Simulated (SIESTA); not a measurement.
Runs of SIESTA 5.4.2 on PbO (Litharge). The structure is tetragonal, space group P4/nmm (No. 129). The conventional cell has a = 3.990 Å, b = 3.990 Å, c = 5.010 Å, α = 90.00°, β = 90.00°, γ = 90.00°. Around Pb (site symmetry 4mm) lie 4 O at 2.33 Å. O (site symmetry -4m2) has 4 Pb at 2.33 Å as nearest neighbours. 

| task | level | potentials or basis | cell | k mesh | wannier functions | bands left out below | projections | wannier mesh | gap on the mesh (eV) | pressure (GPa) | V0 of scaled cells (Å³/atom) | B0 (GPa) | largest force (eV/Å) |
| --- | --- | --- | --- | --- | --- | --- | --- | --- | --- | --- | --- | --- | --- |
| Wannier functions | LDA | PseudoDojo 0.4 standard (LDA files), SZP (energy shift 0.003 Ry) | cell strained at random at fixed volume | 5 × 5 × 4 | 20 | 0 | ["Pb:d", "Pb:s", "O:s", "O:p"] | 4 × 4 × 4 | 1.54 | 1.0 | - | - | 0.42 |
| equation of state | PBEsol | PseudoDojo 0.4 standard (PBEsol files), DZP (energy shift 0.003 Ry; two zetas on semicore shells) | as given | 7 × 7 × 6 | - | - | - | - | - | - | 20.38 | 83 | - |
| band structure | PBEsol | PseudoDojo 0.4 standard (PBEsol files), DZP (energy shift 0.003 Ry; two zetas on semicore shells) | as given | 7 × 7 × 6 | - | - | - | - | 1.32 | 1.9 | - | - | 0.14 |
| single point | PBEsol | PseudoDojo 0.4 standard (PBEsol files), DZP (energy shift 0.003 Ry; two zetas on semicore shells) | as given | 7 × 7 × 6 | - | - | - | - | 1.32 | 1.9 | - | - | 0.14 |
| single point | PBEsol | PseudoDojo 0.4 standard (PBEsol files), DZP (energy shift 0.003 Ry; two zetas on semicore shells) | atoms moved at random, drawn with an rms of 0.05 Å | 7 × 7 × 6 | - | - | - | - | 1.27 | 1.5 | - | - | 0.32 |
| equation of state | LDA | PseudoDojo 0.4 standard (LDA files), DZP (energy shift 0.003 Ry; two zetas on semicore shells) | as given | 7 × 7 × 6 | - | - | - | - | - | - | 19.71 | (a) | - |

Alike in all rows: no spin polarisation; smearing fermi-dirac 0.05 eV; grid cutoff 800 Ry; energy shift 0.003 Ry.

Problem. Fill in the values left out.

Solution. (a) 92.

Caveats: the basis of atomic orbitals isn't converged, which shifts pressures, moduli and gaps; spin-orbit coupling is left out, which as a rule narrows the gap of such compounds by several tenths of an eV (some runs); an odd mesh through Γ misses points on the zone boundary, where band edges often lie (some runs); the cell was scaled at fixed shape and fractional positions, which overstates the stiffness of a crystal with free parameters, most of all of layers and chains (some runs); the mesh misses the band edges, which the band path finds closer together (some runs).

A k mesh can miss the band edges, and the runs leave out spin-orbit coupling on Pb.

Time and hardware: 6 timed runs behind this (inputs of 4 atoms) took 1.7 to 12 min of wall time each (median 2.1 min), on one thread of various Arm Neoverse and Intel Xeon processors. For example: PBEsol band structure, 1.7 min; PBEsol single point (2 runs), 2 to 2.2 min each; LDA equation of state, 12 min; PBEsol equation of state, 12 min. Each time covers all that its run computed. The hosts were shared, so the times are rough.
